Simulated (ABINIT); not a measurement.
# Cu (Fm-3m) in ABINIT: further runs

The runs below take Cu through band structure, equation of state, with OLYP, PBEsol, LDA, PBE.

Program: ABINIT 10.8.3 (patched build). These are calculated values, not measurements. Logs are shortened: lines on timing, memory, paths and dates and some standing lists are left out, and cuts for length are marked. The log counts tension as positive stress, the text compression.

**1. The crystal as given**

It takes space group Fm-3m (No. 225, cubic). Conventional cell: a = 3.615 Å, b = 3.615 Å, c = 3.615 Å, α = 90.00°, β = 90.00°, γ = 90.00°. Cu (site symmetry m-3m) has 12 Cu at 2.56 Å as nearest neighbours.

**2. Band structure, OLYP**

File run.abi:

```
ndtset 2

pp_dirpath "./"
pseudos "Cu.GGA_PBE-JTH.xml"

acell 4.8305009387 4.8305009387 4.8305009387
rprim
     0.0000000000     0.7071067812     0.7071067812
     0.7071067812     0.0000000000     0.7071067812
     0.7071067812     0.7071067812     0.0000000000
ntypat 1
znucl 29
natom 1
typat 1
xred
     0.0000000000     0.0000000000     0.0000000000

ecut 20.0
pawecutdg 40.0

ixc -110131

occopt 3
tsmear 0.05 eV

nstep 100

iomode 3
prtwf 0
prteig 0
prtebands 0
enunit 1
prtden1 1
prtvha1 1
prtvclmb1 1
prtpot1 1

kptopt1 1
ngkpt1 13 13 13
nshiftk1 1
shiftk1 0.0 0.0 0.0
nband1 14
tolvrs1 1.0e-9

iscf2 -2
getden2 1
nband2 18
nbdbuf2 2
tolwfr2 1.0e-12
kptopt2 -9
ndivsm2 8
prteig2 1
prtvol2 -3
kptbounds2
     0.0000000000     0.0000000000     0.0000000000
     0.5000000000     0.0000000000     0.5000000000
     0.5000000000     0.2500000000     0.7500000000
     0.3750000000     0.3750000000     0.7500000000
     0.0000000000     0.0000000000     0.0000000000
     0.5000000000     0.5000000000     0.5000000000
     0.6250000000     0.2500000000     0.6250000000
     0.5000000000     0.2500000000     0.7500000000
     0.5000000000     0.5000000000     0.5000000000
     0.3750000000     0.3750000000     0.7500000000
```

Potentials or basis: JTH PAW PBE v2.0.

The run is started by

```sh
$ abinit run.abi > log 2>&1
```

run.abo:

```text
.Version 10.8.3 of ABINIT
 DATASET    1 : space group Fm -3 m (#225); Bravais cF (face-center cubic)
================================================================================
 Values of the parameters that define the memory need for DATASET  1.
     intxc =       0    ionmov =       0      iscf =      17    lmnmax =      18
     lnmax =       6     mgfft =      20  mpssoang =       3    mqgrid =    3001
     natom =       1  nloc_mem =       2    nspden =       1   nspinor =       1
    nsppol =       1      nsym =      48    n1xccc =       1    ntypat =       1
    occopt =       3   xclevel =       2
       mpw =         349          nfft =        8000          nkpt =          84
 PAW method is used; the additional fine FFT grid is defined by:
   mgfftf=        30    nfftf =     27000
================================================================================
================================================================================

 DATASET    2 : space group Fm -3 m (#225); Bravais cF (face-center cubic)
================================================================================
 Values of the parameters that define the memory need for DATASET  2.
     intxc =       0    ionmov =       0      iscf =      -2    lmnmax =      18
     lnmax =       6     mgfft =      20  mpssoang =       3    mqgrid =    3001
     natom =       1  nloc_mem =       2    nspden =       1   nspinor =       1
    nsppol =       1      nsym =      48    n1xccc =       1    ntypat =       1
    occopt =       3   xclevel =       2
       mpw =         360          nfft =        8000          nkpt =         139
 PAW method is used; the additional fine FFT grid is defined by:
   mgfftf=        30    nfftf =     27000
================================================================================
================================================================================

--------------------------------------------------------------------------------
------------- Echo of variables that govern the present computation ------------
--------------------------------------------------------------------------------
 -outvars: echo values of preprocessed input variables --------
            acell      4.8305009387E+00  4.8305009387E+00  4.8305009387E+00 Bohr
              amu      6.35460000E+01
             ecut      2.00000000E+01 Hartree
           enunit           1
           getden1          0
           getden2          1
             iscf1         17
             iscf2         -2
              ixc     -110131
           jdtset        1    2
           kptopt1          1
           kptopt2         -9
         kptrlatt       13    0    0      0   13    0      0    0   13
          kptrlen1     6.27965122E+01
          kptrlen2     3.00000000E+01
            natom           1
            nband1         14
            nband2         18
           nbdbuf1          0
[... 1241 lines left out ...]
- [  3.4156800,   0.0000000,   3.4156800, ]
- [  3.4156800,   3.4156800,   0.0000000, ]
lattice_lengths: [   4.83050,    4.83050,    4.83050, ]
lattice_angles: [ 60.000,  60.000,  60.000, ] # degrees, (23, 13, 12)
lattice_volume:   7.9700586E+01
convergence: {deltae:  0.000E+00, res2:  0.000E+00, residm:  9.999E-13, diffor:  0.000E+00, }
etotal    :  -1.98188725E+02
entropy   :   0.00000000E+00
fermie    :   2.70263047E-01
cartesian_stress_tensor: null
pressure_GPa: null
xred      :
- [  0.0000E+00,   0.0000E+00,   0.0000E+00, Cu]
cartesian_forces: null
force_length_stats: {min: null, max: null, mean: null, }
...

 Integrated electronic density in atomic spheres:
 ------------------------------------------------
 Atom  Sphere_radius  Integrated_density
    1        2.00090         17.38835230

================================================================================

 ----iterations are completed or convergence reached----

 Mean square residual over all n,k,spin=   41.666E-14; max=  99.988E-14
 reduced coordinates (array xred) for    1 atoms
       0.000000000000      0.000000000000      0.000000000000

 cartesian coordinates (angstrom) at end:
    1      0.00000000000000     0.00000000000000     0.00000000000000
 length scales=  4.830500938700  4.830500938700  4.830500938700 bohr
              =  2.556191012271  2.556191012271  2.556191012271 angstroms
 Eigenvalues (   eV  ) for nkpt= 139  k points:
 kpt#   1, nband= 18, wtk=  1.00000, kpt=  0.0000  0.0000  0.0000 (reduced coord)
-105.63549  -62.91107  -62.91107  -62.91107   -2.08357    4.13699    4.13699    4.13699
   4.94767    4.94767   29.95447   32.62962   32.62962   32.62962   34.89726   34.89726
  34.89726   38.59738
 kpt#   2, nband= 18, wtk=  1.00000, kpt=  0.0217  0.0000  0.0217 (reduced coord)
-105.63541  -62.91154  -62.91125  -62.91125   -2.06068    4.13023    4.14237    4.14237
   4.94154    4.95014   29.86039   32.29970   32.29970   32.51988   35.04077   35.24082
  35.24082   38.69431
 kpt#   3, nband= 18, wtk=  1.00000, kpt=  0.0435  0.0000  0.0435 (reduced coord)
-105.63516  -62.91292  -62.91180  -62.91180   -1.99214    4.11006    4.15847    4.15847
   4.92337    4.95750   29.60654   31.60345   31.60345   32.21833   35.44274   35.97757
  35.97757   38.88391
 kpt#   4, nband= 18, wtk=  1.00000, kpt=  0.0652  0.0000  0.0652 (reduced coord)
-105.63474  -62.91550  -62.91302  -62.91302   -1.87837    4.07650    4.18479    4.18479
   4.89372    4.96964   29.25165   30.80388   30.80388   31.78413   36.04378   36.84284
  36.84284   38.73185
 kpt#   5, nband= 18, wtk=  1.00000, kpt=  0.0870  0.0000  0.0870 (reduced coord)
[... 525 lines left out ...]
   5.42148   10.78956   12.00910   16.93614   23.51856   26.92826   39.08275   41.53684
  42.44818   47.30212
 kpt# 137, nband= 18, wtk=  1.00000, kpt=  0.3929  0.3929  0.7143 (reduced coord)
-105.61815  -62.99232  -62.97385  -62.94097    3.00015    3.19811    4.20136    4.94883
   5.42250   11.29286   12.19974   16.07621   23.10849   26.77816   38.12647   42.45735
  43.34029   47.29512
 kpt# 138, nband= 18, wtk=  1.00000, kpt=  0.3839  0.3839  0.7321 (reduced coord)
-105.61791  -62.99255  -62.97480  -62.94261    2.94642    3.14952    4.29508    5.02358
   5.43256   11.61239   12.46320   15.44573   22.74744   26.64656   37.16382   43.24686
  44.18986   47.48820
 kpt# 139, nband= 18, wtk=  1.00000, kpt=  0.3750  0.3750  0.7500 (reduced coord)
-105.61776  -62.99462  -62.97343  -62.94382    2.88334    3.10871    4.39261    5.07896
   5.45385   11.50704   12.93256   15.15854   22.43874   26.53389   36.22449   43.83539
  44.89908   47.95100

== END DATASET(S) ==============================================================
================================================================================

 -outvars: echo values of variables after computation  --------
            acell      4.8305009387E+00  4.8305009387E+00  4.8305009387E+00 Bohr
           etotal1    -1.9818872478E+02
            fcart1    -0.0000000000E+00 -0.0000000000E+00 -0.0000000000E+00
            rprim      0.0000000000E+00  7.0710678120E-01  7.0710678120E-01
                       7.0710678120E-01  0.0000000000E+00  7.0710678120E-01
                       7.0710678120E-01  7.0710678120E-01  0.0000000000E+00
           strten1     7.2884603255E-05  7.2884603255E-05  7.2884603255E-05
                       0.0000000000E+00  0.0000000000E+00  0.0000000000E+00
 Calculation completed.
```

Wall time 23 s (1 thread of Arm Neoverse V2, shared host); peak memory 0.1 GiB.

Results:

| Property | Result |
| --- | --- |
| Free energy | -5392.9899 eV |
| Band gap on the k mesh | none (metal or under the smearing width) |
| Valence electrons inside the program's atomic spheres | Cu 17.39 (radii [1.0588] Å) |

Levels at the corners of the path, in eV from the Fermi level:
| point | band 5 | band 6 | band 7 | band 8 | band 9 | band 10 | band 11 | band 12 | band 13 | band 14 |
| --- | --- | --- | --- | --- | --- | --- | --- | --- | --- | --- |
| Γ | -9.44 | -3.22 | -3.22 | -3.22 | -2.41 | -2.41 | 22.60 | 25.28 | 25.28 | 25.28 |
| X | -5.04 | -4.59 | -1.86 | -1.71 | -1.71 | 1.33 | 7.03 | 13.01 | 13.01 | 17.35 |
| W | -4.32 | -3.72 | -3.72 | -2.45 | -1.71 | 6.03 | 6.03 | 8.09 | 8.89 | 28.21 |
| K | -4.47 | -4.25 | -2.96 | -2.28 | -1.90 | 4.15 | 5.58 | 7.80 | 15.08 | 19.18 |
| Γ | -9.44 | -3.22 | -3.22 | -3.22 | -2.41 | -2.41 | 22.60 | 25.28 | 25.28 | 25.28 |
| L | -5.21 | -3.25 | -3.25 | -1.85 | -1.85 | -1.20 | 3.68 | 21.02 | 22.10 | 22.10 |
| U | -4.47 | -4.25 | -2.96 | -2.28 | -1.90 | 4.15 | 5.58 | 7.80 | 15.08 | 19.18 |
| W | -4.32 | -3.72 | -3.72 | -2.45 | -1.71 | 6.03 | 6.03 | 8.09 | 8.89 | 28.21 |
| L | -5.21 | -3.25 | -3.25 | -1.85 | -1.85 | -1.20 | 3.68 | 21.02 | 22.10 | 22.10 |
| K | -4.47 | -4.25 | -2.96 | -2.28 | -1.90 | 4.15 | 5.58 | 7.80 | 15.08 | 19.18 |

Caveat: the cutoff is too short for stress, so the log's stress isn't used; the PAW data sets were made with another functional, which shifts forces and pressure a little.

**3. Equation of state, PBEsol**

File run.abi:

```
# Datasets: one volume each
ndtset 7
getwfk -1
scalecart1 3*0.9795861087
scalecart2 3*0.9864848297
scalecart3 3*0.9932883884
scalecart4 3*1.0000000000
scalecart5 3*1.0066227096
scalecart6 3*1.0131594038
scalecart7 3*1.0196128224

# Pseudopotentials
pp_dirpath "./"
pseudos "Cu.GGA_PBE-JTH.xml"

# Structure
acell 3*1.0
rprim
     0.0000000000     3.4156799703     3.4156799703
     3.4156799703     0.0000000000     3.4156799703
     3.4156799703     3.4156799703     0.0000000000
ntypat 1
znucl 29
natom 1
typat 1
xred
     0.0000000000     0.0000000000     0.0000000000

# Plane-wave basis
ecut 15.0
pawecutdg 30.0

# k points
kptopt 1
ngkpt 13 13 13
nshiftk 1
shiftk 0.0 0.0 0.0

# Exchange and correlation
ixc -116133

# Bands and occupations
nband 14
occopt 3
tsmear 0.05 eV

# SCF cycle
nstep 100
tolvrs 1.0e-9

# Output
iomode 3
prtwf 1
prtden 0
prteig 0
prtebands 0
enunit 2
```

Potentials or basis: JTH PAW PBE v2.0.

The run is started by

```sh
$ abinit run.abi > log 2>&1
```

Wall time 65 s (1 thread of Arm Neoverse V2, shared host); peak memory 0.12 GiB.

It converged, with:

| Property | Result |
| --- | --- |
| Equilibrium volume | 11.32 Å³/atom |
| Bulk modulus | 159 GPa |
| Pressure derivative of the bulk modulus | 4.5 (rough: it moves with the points fitted) |

Energy against volume, from the lowest point:
| volume (Å³/atom) | energy (meV/atom) |
| --- | --- |
| 11.102 | 2.08 |
| 11.338 | 0.00 |
| 11.574 | 2.68 |
| 11.810 | 9.91 |
| 12.047 | 20.88 |
| 12.283 | 34.90 |
| 12.519 | 52.54 |

Caveat: the cutoff is too short for stress, so the log's stress isn't used; pressures at fixed basis lie under the slope of the energies; the PAW data sets were made with another functional, which shifts forces and pressure a little.

**4. Band structure, LDA**

File run.abi:

```
# Datasets: ground state, then fixed potential
ndtset 2

# Pseudopotentials
pp_dirpath "./"
pseudos "Cu.hgh"

# Structure
acell 3*1.0 Angstrom
rprim
     0.0000000000     1.8075000000     1.8075000000
     1.8075000000     0.0000000000     1.8075000000
     1.8075000000     1.8075000000     0.0000000000
ntypat 1
znucl 29
natom 1
typat 1
xcart
     0.0000000000     0.0000000000     0.0000000000 Angstrom

# Plane-wave basis
ecut 16.0

# Exchange and correlation
ixc 7

# Bands and occupations
occopt 3
tsmear 0.00183747

# SCF cycle
nstep 100

# Output
iomode 3
prtwf 0
prteig 0
prtebands 0
prtden1 1

# Dataset 1
kptopt1 1
ngkpt1 13 13 13
nshiftk1 1
shiftk1 0.0 0.0 0.0
nband1 5
tolvrs1 1.0e-10

# Dataset 2: bands along G-X-W-K-G-L-U-W-L-K
iscf2 -2
getden2 1
nband2 9
nbdbuf2 2
tolwfr2 1.0e-12
kptopt2 -9
ndivsm2 6
prteig2 1
kptbounds2
     0.0000000000     0.0000000000     0.0000000000
     0.5000000000     0.0000000000     0.5000000000
     0.5000000000     0.2500000000     0.7500000000
     0.3750000000     0.3750000000     0.7500000000
     0.0000000000     0.0000000000     0.0000000000
     0.5000000000     0.5000000000     0.5000000000
     0.6250000000     0.2500000000     0.6250000000
     0.5000000000     0.2500000000     0.7500000000
     0.5000000000     0.5000000000     0.5000000000
     0.3750000000     0.3750000000     0.7500000000
```

Potentials or basis: HGH LDA.

The run is started by

```sh
$ abinit run.abi > log 2>&1
```

It took 3 s on 1 thread of Arm Neoverse V2, shared host; peak memory 0.11 GiB.

Results (log left out):

```
Free energy                                           : -13.8895 eV
Pressure                                              : -75.6 GPa
Band gap on the k mesh                                : none (metal or under the smearing width)
Valence electrons inside the program's atomic spheres : Cu 0.34 (radii [1.0584] Å)
```

Levels at the corners of the path, in eV from the Fermi level:
```tsv
point	band 1	band 2	band 3	band 4
Γ	-6.72	29.97	29.97	29.97
X	4.67	6.47	16.76	19.55
W	7.83	7.83	8.38	14.37
K	6.21	6.31	9.87	20.83
Γ	-6.72	29.97	29.97	29.97
L	1.18	2.86	27.33	27.33
U	6.21	6.31	9.87	20.83
W	7.83	7.83	8.38	14.37
L	1.18	2.86	27.33	27.33
K	6.21	6.31	9.87	20.83
```

Caveat: the pressure on the cell as given is tens of GPa; HGH potentials are hard and often keep d shells in the core, so these values are rough.

**5. Band structure, PBE**

run.abi, as its differences from that of step 4:

```diff
@@ -5,10 +5,10 @@
 pp_dirpath "./"
-pseudos "Cu.hgh"
+pseudos "29_Cu_19_1.7_1.9_pbe_n_v1.0.psp8"
 
 # Structure
-acell 3*1.0 Angstrom
+acell 2.556191014 2.556191014 2.556191014 Angstrom
 rprim
-     0.0000000000     1.8075000000     1.8075000000
-     1.8075000000     0.0000000000     1.8075000000
-     1.8075000000     1.8075000000     0.0000000000
+     0.0000000000     0.7071067812     0.7071067812
+     0.7071067812     0.0000000000     0.7071067812
+     0.7071067812     0.7071067812     0.0000000000
 ntypat 1
@@ -18,9 +18,9 @@
 xcart
-     0.0000000000     0.0000000000     0.0000000000 Angstrom
+     0.0000000000     0.0000000000     0.0000000000
 
 # Plane-wave basis
-ecut 16.0
+ecut 37.0
 
 # Exchange and correlation
-ixc 7
+ixc 11
 
@@ -28,3 +28,3 @@
 occopt 3
-tsmear 0.00183747
+tsmear 0.05 eV
 
@@ -38,3 +38,8 @@
 prtebands 0
+enunit 1
 prtden1 1
+prtvha1 1
+prtvclmb1 1
+prtpot1 1
+prtelf1 1
 
@@ -45,3 +50,3 @@
 shiftk1 0.0 0.0 0.0
-nband1 5
+nband1 14
 tolvrs1 1.0e-10
@@ -51,3 +56,3 @@
 getden2 1
-nband2 9
+nband2 18
 nbdbuf2 2
@@ -55,3 +60,3 @@
 kptopt2 -9
-ndivsm2 6
+ndivsm2 5
 prteig2 1
```

Potentials or basis: SPMS NC PBE v1.0.

The run is started by

```sh
$ abinit run.abi > log 2>&1
```

Run time: 39 s. Hardware: 1 thread of Arm Neoverse V2, shared host; peak memory 0.11 GiB.

The run converged. Its results:

- Free energy: -4968.1640 eV
- Pressure: 1.7 GPa
- Band gap on the k mesh: none (metal or under the smearing width)
- Valence electrons inside the program's atomic spheres: Cu 17.34 (radii [1.0584] Å)

Levels at the corners of the path, in eV from the Fermi level:
```
point  band 6  band 7  band 8  band 9  band 10  band 11  band 12  band 13
    Γ   -3.14   -3.14   -3.14   -2.29    -2.29    22.52    25.05    25.05
    X   -4.57   -1.72   -1.57   -1.57     1.20     6.91    12.81    12.81
    W   -3.68   -3.68   -2.33   -1.57     5.96     5.96     8.11     8.52
    K   -4.22   -2.90   -2.15   -1.77     4.09     5.50     7.61    14.90
    Γ   -3.14   -3.14   -3.14   -2.29    -2.29    22.52    25.05    25.05
    L   -3.17   -3.17   -1.71   -1.71    -1.29     3.56    20.97    21.83
    U   -4.22   -2.90   -2.15   -1.77     4.09     5.50     7.61    14.90
    W   -3.68   -3.68   -2.33   -1.57     5.96     5.96     8.11     8.52
    L   -3.17   -3.17   -1.71   -1.71    -1.29     3.56    20.97    21.83
    K   -4.22   -2.90   -2.15   -1.77     4.09     5.50     7.61    14.90
```

**6. Summary**

| task | level | potentials or basis | cutoff (eV) | fine-grid cutoff | gap on the mesh (eV) |
| --- | --- | --- | --- | --- | --- |
| band structure | OLYP | JTH PAW PBE v2.0 | 544 | 1088.46 eV | none |
| equation of state | PBEsol | JTH PAW PBE v2.0 | 408 | 816.342 eV | - |
| band structure | PBE | SPMS NC PBE v1.0 | 1007 | - | none |

Alike in all rows: no spin polarisation; cell as given; k mesh 13 × 13 × 13; smearing fermi-dirac 0.05 eV.

Caveats: the PAW data sets were made with another functional, which shifts forces and pressure a little (some runs); pressures at fixed basis lie under the slope of the energies (some runs).

Total energies depend on the potentials used, so only differences within one code and one set of settings carry meaning.
